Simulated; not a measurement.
The system is SrC2.

```
CELL_PARAMETERS angstrom
-2.05715 2.05715 3.38300
2.05715 -2.05715 3.38300
2.05715 2.05715 -3.38300
ATOMIC_POSITIONS crystal
Sr 0.00000 0.00000 0.00000
C 0.58800 0.58800 0.00000
C 0.41200 0.41200 0.00000
```

| Quantity | Value |
| --- | --- |
| Program | unnamed code |
| Task | single point |
| Functional | PBE |
| Potentials or basis | built-in PAW |
| Cutoff | 420 eV (not typed: the program's choice for these potentials) |
| k mesh | 9 × 9 × 9 |
| Occupations | fermi-dirac, width 0.05 eV |
| Spin | no spin polarisation |

On this cell: pressure 7.0 GPa; largest force 6.554 eV/Å; band gap on the k mesh 1.97 eV, indirect (least direct gap 2.72 eV).

The same run follows on a disturbed copy (atoms moved at random, drawn with an rms of 0.05 Å):

```
Sr C
1.0
    -2.05715    2.05715    3.38300
     2.05715   -2.05715    3.38300
     2.05715    2.05715   -3.38300
Sr C
1 2
Direct
  0.00045 0.99158 0.99842
  0.60007 0.59462 0.01643
  0.42656 0.42305 0.01858
```

What changes?

The energy moves by +42.4 meV/atom; pressure 8.9 GPa; largest force 8.536 eV/Å; band gap on the k mesh 2.03 eV, indirect (least direct gap 2.77 eV).

Forces in eV/Å, atoms in the order of the input:
```
Sr   0.109  0.069  0.125
C   -0.103 -0.036  8.411
C   -0.006 -0.033 -8.536
```

Stress tensor (GPa, compression positive):
```
-0.13  0.07 -0.29
 0.07 -0.12 -0.03
-0.29 -0.03 27.03
```

Caveats: odd divisions of the mesh miss points on the zone boundary, where band edges often lie, so the gap on the mesh can be too wide; forces of over 1 eV/Å show positions far from the minimum, so gaps and moduli don't describe the material at rest (some runs).

A k mesh can miss the band edges.

Timing: of two timed runs behind this (PBE single point; inputs of 3 atoms), the shorter needed 1.9 s of wall time and the longer 10 s, on 2 threads of Arm Neoverse V2. Launch command: `dft run input.yaml --threads 2 --pin off --max-ram 5120MiB --backend cpu --events-out ev --progress --plain --runs-dir out`. The hosts were shared, and the program was a development build.
